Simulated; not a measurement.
The system is SbAs.

```
Sb As
1.0
     2.03271    1.17359    3.71659
    -2.03271    1.17359    3.71659
     0.00000   -2.34718    3.71659
Sb As
1 1
Direct
  0.77090 0.77090 0.77090
  0.22910 0.22910 0.22910
```

The cell is a database's computed one.

```yaml
Program: an electronic-structure code
Task: relaxation of cell and atoms
Functional: BLYP
Dispersion: D3(BJ)
Potentials_or_basis: built-in PAW
Cutoff: "420 eV (not typed: the program's choice for these potentials)"
k_mesh: 8 × 8 × 8
Occupations: fermi-dirac, width 0.05 eV
Spin: no spin polarisation
```

At the start: volume 26.60 Å³/atom.

Where does the relaxation end?

It ends after 6 steps and the volume is 25.62 Å³/atom (-3.7 %); space group R3m (No. 160, to 0.05 Å).

Step by step:
| step | energy change (eV) | largest force (eV/Å) | volume (Å³) |
| --- | --- | --- | --- |
| 1 | 0.0000 | 0.1633 | 53.20 |
| 2 | -0.0029 | 0.2118 | 50.26 |
| 3 | -0.0142 | 0.0381 | 51.30 |
| 4 | -0.0149 | 0.0138 | 51.29 |
| 5 | -0.0150 | 0.0015 | 51.25 |
| 6 | -0.0146 | 0.0015 | 51.25 |

Final structure:
```xyz
2
Lattice="2.0360 1.1755 3.5688 -2.0360 1.1755 3.5688 0.0000 -2.3510 3.5688" Properties=species:S:1:pos:R:3 pbc="T T T"
Sb    0.0000    0.0000    8.2199
As    0.0000    0.0000    2.4866
```

Caveat: the plane-wave basis is chosen anew once the cell has moved, so the energies of steps on either side of that aren't comparable; pairwise dispersion overbinds metals, which lowers pressure and volume; the PAW data sets come from PBE, with cores solved anew for the run's functional, which leaves a small shift of forces and pressure.

Timing: the BLYP+D3(BJ) cell relaxation behind this (2 atoms in its input) took 36 s of wall time on 2 threads of Intel Xeon at 2.5 GHz (Skylake/Cascade Lake), with a peak memory of 0.44 GiB. Command: `dft run input.yaml --threads 2 --pin off --max-ram 5632MiB --backend cpu --events-out ev --progress --plain --runs-dir out`. The host was shared, so the time is rough. The program was a development build.
